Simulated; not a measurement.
TiS2:

```
CELL_PARAMETERS angstrom
3.41200 0.00000 0.00000
-1.70600 2.95488 0.00000
0.00000 0.00000 5.69500
ATOMIC_POSITIONS crystal
Ti 0.00000 0.00000 0.00000
S 0.66667 0.33333 0.75000
S 0.33333 0.66667 0.25000
```

```yaml
Program: an electronic-structure code
Task: relaxation of cell and atoms
Functional: PBE
Dispersion: D4
Potentials_or_basis: built-in PAW
Cutoff: "420 eV (not typed: the program's choice for these potentials)"
k_mesh: 9 × 9 × 5
Occupations: fermi-dirac, width 0.05 eV
Spin: no spin polarisation
```

At the start: volume 19.14 Å³/atom.

Question: How do energy, volume and symmetry change on relaxing?

Answer: It ends after 6 steps and the volume is 18.51 Å³/atom (-3.3 %); space group P-3m1 (No. 164, to 0.05 Å).

The path:
| step | energy change (eV) | largest force (eV/Å) | volume (Å³) |
| --- | --- | --- | --- |
| 1 | 0.0000 | 0.1452 | 57.42 |
| 2 | -0.0086 | 0.1094 | 55.18 |
| 3 | -0.0102 | 0.0201 | 55.71 |
| 4 | -0.0103 | 0.0017 | 55.60 |
| 5 | -0.0103 | 0.0002 | 55.54 |
| 6 | -0.0102 | 0.0002 | 55.54 |

Final structure:
```
Ti S
1.0
     3.37431    0.00000    0.00000
    -1.68716    2.92224    0.00000
     0.00000    0.00000    5.63205
Ti S
1 2
Direct
  0.00000 0.00000 0.00000
  0.66667 0.33333 0.74686
  0.33333 0.66667 0.25314
```

Caveat: the plane-wave basis is chosen anew once the cell has moved, so the energies of steps on either side of that aren't comparable.

Time and hardware: the PBE+D4 cell relaxation behind this (3 atoms in its input) took 2.7 s of wall time on 2 threads of AMD EPYC 9R45 (Zen 5), with a peak memory of 0.43 GiB. The command was `dft run input.yaml --threads 2 --pin off --max-ram 5632MiB --backend cpu --events-out ev --progress --plain --runs-dir out`. The host was shared with other jobs. The program was a development build.
